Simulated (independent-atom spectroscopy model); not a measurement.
## AuI: calculated X-ray and electron spectroscopy data

Density 8.286 g/cm³ (from a cell in the Crystallography Open Database); formula mass 324 g/mol; mass fractions Au 60.8 %, I 39.2 %.

**X-ray optical constants.** Calculated from Henke scattering factors for independent atoms, n = 1 − δ + iβ; rough below about 100 eV and near edges. The attenuation length counts photoabsorption alone, and no critical angle is given where β exceeds 0.3 δ.

```
hν (eV)          δ          β  attenuation length (μm)  critical angle (°)
    177  1.200e-02  2.900e-03                    0.192                8.87
    284  4.168e-03  3.493e-03                   0.0995                   –
  676.8  1.327e-03  1.513e-03                   0.0964                   –
 1253.6  6.654e-04  2.781e-04                    0.283                   –
 5414.7  4.437e-05  9.963e-06                     1.83               0.540
   5580  4.218e-05  8.961e-06                     1.97               0.526
 6930.3  2.816e-05  4.134e-06                     3.44               0.430
12398.4  8.548e-06  8.881e-07                     8.96               0.237
17479.3  4.508e-06  3.706e-07                     15.2               0.172
```

The total electron density is 2.03 per Å³.

**Photoelectron survey.** Simulated survey. Each area is atoms × Dirac-Hartree-Slater cross section × dipole angular factor (unpolarised light) × TPP-2M mean free path, with flat transmission and tabulated elemental binding energies, so there are no chemical shifts. The TPP-2M gap parameter is set to 0, which shortens the paths if the solid is an insulator. At this photon energy non-dipole terms are ignored and TPP-2M is extrapolated. Listed are full shells bound by more than 14 eV, with kinetic energy above 150 eV and area above 1 % of the strongest (a doublet is listed only if both partners pass the cuts on binding and kinetic energy, and then whole if its stronger partner passes 1 %); Auger lines and the 2s levels of N, O and F are left out, and shallow levels are bands in real solids.

Conditions: photon energy 9251.7 eV, 90° between source and analyser.

| binding energy (eV) | assignment | relative intensity |
| --- | --- | --- |
| 48.9 | I 4d5/2 | 1.0 |
| 50.6 | I 4d3/2 | 0.77 |
| 57.2 | Au 5p3/2 | 5.0 |
| 74.2 | Au 5p1/2 | 3.1 |
| 83.9 | Au 4f7/2 | 1.5 |
| 87.6 | Au 4f5/2 | 1.2 |
| 107.2 | Au 5s | 3.3 |
| 123.0 | I 4p | 8.3 |
| 186.0 | I 4s | 5.0 |
| 335.1 | Au 4d5/2 | 16.4 |
| 353.2 | Au 4d3/2 | 13.0 |
| 546.3 | Au 4p3/2 | 28.5 |
| 619.3 | I 3d5/2 | 6.0 |
| 630.8 | I 3d3/2 | 4.5 |
| 642.7 | Au 4p1/2 | 16.4 |
| 762.1 | Au 4s | 15.1 |
| 875.0 | I 3p3/2 | 25.5 |
| 931.0 | I 3p1/2 | 14.6 |
| 1072.0 | I 3s | 20.8 |
| 2206.0 | Au 3d5/2 | 67.0 |
| 2291.0 | Au 3d3/2 | 51.9 |
| 2743.0 | Au 3p3/2 | 96.2 |
| 3148.0 | Au 3p1/2 | 51.3 |
| 3425.0 | Au 3s | 40.3 |
| 4557.0 | I 2p3/2 | 100.0 |
| 4852.0 | I 2p1/2 | 55.3 |
| 5188.0 | I 2s | 55.6 |

**Photon attenuation.** Computed as the mass-weighted sum of elemental attenuation coefficients from the Elam tables.

```tsv
hν (keV)	μ/ρ (cm²/g)	half-value layer (mm)	photo (%)	coherent (%)	incoherent (%)
3.8	946.3	0.000884	99.2	0.8	0.0
7.59	274.9	0.00304	98.1	1.9	0.0
17.48	81.78	0.0102	97.2	2.7	0.1
30	20.10	0.0416	94.1	5.5	0.4
59.54	5.839	0.143	91.5	6.7	1.8
80	2.704	0.309	87.2	8.9	3.9
200	0.7041	1.19	79.9	6.8	13.3
425	0.1643	5.09	47.7	7.2	45.1
511	0.1274	6.56	39.3	6.5	54.2
661.7	0.09465	8.84	29.0	5.3	65.6
```

**Electron mean free paths.** Calculated: TPP-2M for λ, Dirac partial waves of free atoms for elastic scattering, and the effective attenuation length L = λ(1 − 0.738 ω), ω being the single-scattering albedo. The TPP-2M gap parameter is set to 0, which shortens the paths if the solid is an insulator. Both formulas are extrapolated above 2 keV.

TPP-2M valence count per formula unit: 18; free-electron plasmon energy 19.5 eV.

| energy (eV) | inelastic λ (nm) | elastic (nm) | transport (nm) | albedo | attenuation length (nm) |
| --- | --- | --- | --- | --- | --- |
| 200 | 0.654 | 0.560 | 2.25 | 0.226 | 0.545 |
| 491 | 1.13 | 0.864 | 3.00 | 0.274 | 0.901 |
| 500 | 1.14 | 0.872 | 3.02 | 0.275 | 0.911 |
| 1200 | 2.16 | 1.33 | 6.06 | 0.263 | 1.74 |
| 2000 | 3.21 | 1.69 | 10.5 | 0.234 | 2.65 |
| 5000 | 6.73 | 2.72 | 33.8 | 0.166 | 5.91 |
| 6190 | 8.04 | 3.07 | 45.7 | 0.150 | 7.15 |
| 8000 | 9.96 | 3.54 | 65.7 | 0.132 | 8.99 |
